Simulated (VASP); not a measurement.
Wanted: the native input for a VASP 6.6.1 run.

- Task: band structure
- Functional: revPBE
- Potentials or basis: VASP PAW PBE potentials, release 64 (Sc_sv, S)
- Cutoff: 520 eV
- k mesh: 9 × 9 × 9
- Occupations: fermi-dirac, width 0.05 eV
- Spin: no spin polarisation
- Further INCAR settings: ALGO = Normal; EDIFF = 1e-07; NBANDS = 16

The system is ScS.

```xyz
2
Lattice="0.0000 2.5830 2.5830 2.5830 0.0000 2.5830 2.5830 2.5830 0.0000" Properties=species:S:1:pos:R:3 pbc="T T T"
Sc    2.5830    2.5830    2.5830
S     0.0000    0.0000    0.0000
```

The input as run:

POSCAR

```
ScS
1.0
    0.0000000000      2.5830000000      2.5830000000
    2.5830000000      0.0000000000      2.5830000000
    2.5830000000      2.5830000000      0.0000000000
Sc S
1 1
Direct
    0.5000000000      0.5000000000      0.5000000000
    0.0000000000      0.0000000000      0.0000000000
```

INCAR.step1

```
SYSTEM = ScS
PREC     = Accurate       ! precision mode
ENCUT    = 520            ! plane-wave cutoff, eV
EDIFF    = 1E-7           ! SCF threshold, eV
ISMEAR   = -1             ! smearing method
SIGMA    = 0.05           ! smearing width, eV
LREAL    = .FALSE.        ! projectors in reciprocal space
LASPH    = .TRUE.         ! aspherical terms in the spheres
NELM     = 100            ! most SCF steps
ALGO     = Normal         ! electronic algorithm
ISIF     = 2              ! what is computed and relaxed
LWAVE    = .FALSE.        ! write WAVECAR
LCHARG   = .TRUE.         ! write CHGCAR
LMAXMIX  = 4              ! l up to which the mixer works
GGA      = RE             ! functional
NBANDS   = 16             ! bands
```

KPOINTS.step1

```
Automatic mesh
0
G
  9 9 9
  0 0 0
```

INCAR.step2

```
SYSTEM = ScS
PREC     = Accurate       ! precision mode
ENCUT    = 520            ! plane-wave cutoff, eV
EDIFF    = 1E-7           ! SCF threshold, eV
ISMEAR   = 0              ! smearing method
SIGMA    = 0.05           ! smearing width, eV
LREAL    = .FALSE.        ! projectors in reciprocal space
LASPH    = .TRUE.         ! aspherical terms in the spheres
NELM     = 100            ! most SCF steps
ALGO     = Normal         ! electronic algorithm
ISIF     = 2              ! what is computed and relaxed
LWAVE    = .FALSE.        ! write WAVECAR
LCHARG   = .FALSE.        ! write CHGCAR
LMAXMIX  = 4              ! l up to which the mixer works
GGA      = RE             ! functional
NBANDS   = 16             ! bands
ICHARG   = 11             ! starting density
```

KPOINTS.step2

```
path GXWKGLUWLK,UX
20
line-mode
reciprocal
 0.0000000000  0.0000000000  0.0000000000  G
 0.5000000000  0.0000000000  0.5000000000  X

 0.5000000000  0.0000000000  0.5000000000  X
 0.5000000000  0.2500000000  0.7500000000  W

 0.5000000000  0.2500000000  0.7500000000  W
 0.3750000000  0.3750000000  0.7500000000  K

 0.3750000000  0.3750000000  0.7500000000  K
 0.0000000000  0.0000000000  0.0000000000  G

 0.0000000000  0.0000000000  0.0000000000  G
 0.5000000000  0.5000000000  0.5000000000  L

 0.5000000000  0.5000000000  0.5000000000  L
 0.6250000000  0.2500000000  0.6250000000  U

 0.6250000000  0.2500000000  0.6250000000  U
 0.5000000000  0.2500000000  0.7500000000  W

 0.5000000000  0.2500000000  0.7500000000  W
 0.5000000000  0.5000000000  0.5000000000  L

 0.5000000000  0.5000000000  0.5000000000  L
 0.3750000000  0.3750000000  0.7500000000  K

 0.6250000000  0.2500000000  0.6250000000  U
 0.5000000000  0.0000000000  0.5000000000  X
```

Potentials or basis: VASP PAW PBE potentials, release 64 (Sc_sv, S).

Run with:

```console
$ cat potpaw_PBE.64/Sc_sv/POTCAR potpaw_PBE.64/S/POTCAR > POTCAR
$ cp INCAR.step1 INCAR
$ cp KPOINTS.step1 KPOINTS
$ mpirun -np 1 vasp_std > vasp.out
$ cp INCAR.step2 INCAR
$ cp KPOINTS.step2 KPOINTS
$ mpirun -np 1 vasp_std > vasp.out
```

Results of the run:

```
Band gap along the path : none (metal or under the smearing width)
```

Caveat: the log is that of the step along the path at fixed density, whose energy, stress, charges and moments have no meaning.

Run time: 35 s on 1 thread of Intel(R) Xeon(R) 6975P-C (Granite Rapids), with other jobs on the host, peak memory 0.23 GiB.
